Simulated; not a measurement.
input.yaml

```yaml
crystal:
  lattice:
    - [4.1984509516, 0.0, 0.0]
    - [0.0, 4.1984509516, 0.0]
    - [0.0, 0.0, 4.1984509516]
  atoms:
    - { symbol: Sc, position: [0.0, 0.0, 0.0] }
    - { symbol: B, position: [0.5, 0.5, 0.5] }
    - { symbol: Rh, position: [0.0, 0.5, 0.5] }
    - { symbol: Rh, position: [0.5, 0.0, 0.5] }
    - { symbol: Rh, position: [0.5, 0.5, 0.0] }
basis:
  ecutwfc: 420
kpoints:
  mp_grid: { grid: [10, 10, 10] }
hamiltonian:
  xc: pbe
scf:
  occupations: { method: gaussian, width: 0.1 }
output:
  forces: true
  stress: true
  eigenvalues: true
```

Run as
```bash
dft run input.yaml --threads 1 --pin off --max-ram 2560MiB --backend cpu --events-out ev --progress --plain --runs-dir out
```

These are results of an electronic-structure code, DFT PBE, scalar-relativistic, plane waves, PAW, not measurements.

From the run's log, abridged:

```
Pseudopotentials: kind: paw
Pseudopotential: Sc, paw, valence charge 11, recommended cutoff 420 eV (normal)
Pseudopotential: B, paw, valence charge 3, recommended cutoff 420 eV (normal)
Pseudopotential: Rh, paw, valence charge 17, recommended cutoff 420 eV (normal)
Functional definition: PBE
Crystal: 5 atoms, lattice volume = 74.006 Å³
Basis set: ecut = 420 eV, 1419 PW (Γ), exchange–correlation on 60×60×60 points (8 copies of the dense FFT grid, shifted against one another)
Bands: 39, of which v1, the nominal top of the filled ones, is band 33 counted from 1 (32 counted from 0)
Symmetry: 48 space group operations
Space group: Pm-3m (ITA 221), of the structure as read, at distance tolerance 4.2e-5 Å
k-points: 56 of 1000
Initial density: superposition of atomic densities (neutral atoms: chi_scale 0, normalization atom), corrected by the library's trained network
Initial wavefunctions: pseudopotential atomic-orbital guess
Functional: x = pbe(κ = 0.804, μ = 0.21951497), c = pbe(β = 0.06672455)
SCF iter   1: F=—  HF=-21504.047636 eV  |F-HF|=—  |Δ(HF+E_count)|=         —  Δρ=3.78e-3  dr2=9.11e-3  ethr=1.77e-3  ⟨swp⟩=4.8  Hψ=6769  notcnv=0
SCF iter   2: F=—  HF=-21504.050769 eV  |F-HF|=—  |Δ(HF+E_count)|=   3.13e-3  Δρ=2.05e-3  dr2=3.60e-3  ethr=1.40e-5  ⟨swp⟩=1.9  Hψ=3408  notcnv=0
SCF iter   3: F=—  HF=-21504.050449 eV  |F-HF|=—  |Δ(HF+E_count)|=   3.20e-4  Δρ=4.67e-4  dr2=1.67e-4  ethr=5.55e-6  ⟨swp⟩=2.0  Hψ=2676  notcnv=0
SCF iter   4: F=—  HF=-21504.050411 eV  |F-HF|=—  |Δ(HF+E_count)|=   3.77e-5  Δρ=1.59e-4  dr2=2.93e-5  ethr=2.57e-7  ⟨swp⟩=2.2  Hψ=3031  notcnv=0
SCF iter   5: F=—  HF=-21504.050403 eV  |F-HF|=—  |Δ(HF+E_count)|=   8.28e-6  Δρ=4.98e-5  dr2=6.94e-7  ethr=4.51e-8  ⟨swp⟩=2.0  Hψ=2892  notcnv=0
SCF iter   6: F=-21504.050403 eV  HF=-21504.050403 eV  |F-HF|=1.21e-8  |Δ(HF+E_count)|=   1.10e-7  Δρ=8.82e-6  dr2=4.27e-8  ethr=1.54e-10  ⟨swp⟩=7.6  Hψ=8622  notcnv=0
SCF 1 converged in 6 iterations: F = -21504.050403 eV  dr2 = 4.27e-8
SCF converged after 6 iterations
Free energy (F): -21504.050403 eV
Harris-Foulkes:  -21504.050403 eV  (|F-HF|=1.21e-8)
Internal energy: -21504.030953 eV  (E = F + TS)
E sigma→0 (E₀):  -21504.040678 eV
Entropy (-TS):   -0.019450 eV (-3.890 meV/atom)
Fermi energy:    15.939585 eV
--- Per-component energies (eV) ---
  E_band       = -624.097922
  E_kinetic    = 2025.868219
  E_local      = -6618.119012  (includes V_loc(G=0)·N_el)
  E_nonlocal   = 1156.855735
  E_hartree    = 2372.858935
  E_xc         = -801.582106
  E_vxc        = -1002.088610  (∫ρ·V_xc dr)
  E_paw        = -11794.786159  (= ΣΔE_a)
  E_vpaw       = -932.335912  (= ΣTr[D̂ρ^β])
  E_aug_tail   = 0.002620  (compensation charges beyond the density's cutoff)
  E_ewald      = -7845.129184
  E_smearing   = -0.019450  (= −TS)
--- Forces (eV/Å), atoms counted from 1 ---
  atom   1  Sc     0.00000000     0.00000000     0.00000000
  atom   2  B      0.00000000     0.00000000     0.00000000
  atom   3  Rh     0.00000000     0.00000000     0.00000000
  atom   4  Rh     0.00000000     0.00000000     0.00000000
  atom   5  Rh     0.00000000     0.00000000     0.00000000
--- Stress (GPa, compression-positive) ---
      -10.041703       0.000000       0.000000
        0.000000     -10.041703       0.000000
        0.000000       0.000000     -10.041703
  P = ⅓ Tr σ = -10.0417 GPa (-100.417 kbar)
--- Band table (eV; the first three rows and the last of 56) ---
  k-point 0: bands = ["-62.2176", "-62.1858", "-62.1858", "-33.6364", "-30.4229", "-30.4229", "-30.4229", "-29.9475", "-29.9475", "-29.9475", "-29.9392", "-29.9392", "-29.9392", "-12.2146", "-12.2146", "-12.2146", "6.0486", "10.7201", "11.8877", "11.8877", "11.8877", "12.1572", "12.1572", "14.3356", "14.3356", "14.3356", "14.7369", "14.7369", "15.2757", "15.2757", "15.2757", "16.2225", "16.2225", "16.2225", "16.2341", "18.6054", "18.6054", "19.4694", "19.4694"]
  k-point 1: bands = ["-62.2169", "-62.1865", "-62.1858", "-33.6365", "-30.4220", "-30.4220", "-30.4211", "-29.9492", "-29.9477", "-29.9477", "-29.9398", "-29.9398", "-29.9394", "-12.2166", "-12.2148", "-12.2148", "6.1242", "10.8012", "11.9183", "11.9200", "11.9200", "12.1914", "12.2328", "14.0841", "14.2896", "14.3203", "14.3203", "14.7420", "14.9899", "14.9899", "15.5347", "16.1692", "16.2227", "16.5582", "16.5582", "18.5721", "18.6666", "19.3167", "19.3167"]
  k-point 2: bands = ["-62.2149", "-62.1885", "-62.1858", "-33.6368", "-30.4197", "-30.4197", "-30.4164", "-29.9537", "-29.9487", "-29.9487", "-29.9412", "-29.9412", "-29.9398", "-12.2219", "-12.2155", "-12.2155", "6.3395", "11.0323", "12.0040", "12.0165", "12.0165", "12.2706", "12.4494", "13.1002", "14.1372", "14.1372", "14.1635", "14.7067", "14.7067", "14.7531", "15.4862", "15.9792", "16.2231", "17.0877", "17.0877", "18.4837", "18.7341", "19.0008", "19.0008"]
  k-point 55: bands = ["-62.1964", "-62.1964", "-62.1964", "-33.6348", "-30.5743", "-30.3165", "-30.3165", "-30.0309", "-30.0309", "-30.0309", "-29.8777", "-29.8777", "-29.8777", "-12.2253", "-12.2253", "-12.2253", "9.7614", "9.7614", "9.7614", "10.1475", "12.0425", "13.3077", "13.3077", "13.3077", "13.6847", "13.6847", "13.6847", "14.8386", "14.8386", "16.0762", "16.0762", "16.0762", "16.7730", "16.7730", "16.7730", "17.8151", "17.8151", "17.8151", "19.1604"]
```

Self-consistency was reached.

Time: 12 s on 1 thread of Arm Neoverse N1 (shared host), peak memory 0.41 GiB.

Spin polarisation was left out, and a magnetic state may lie lower.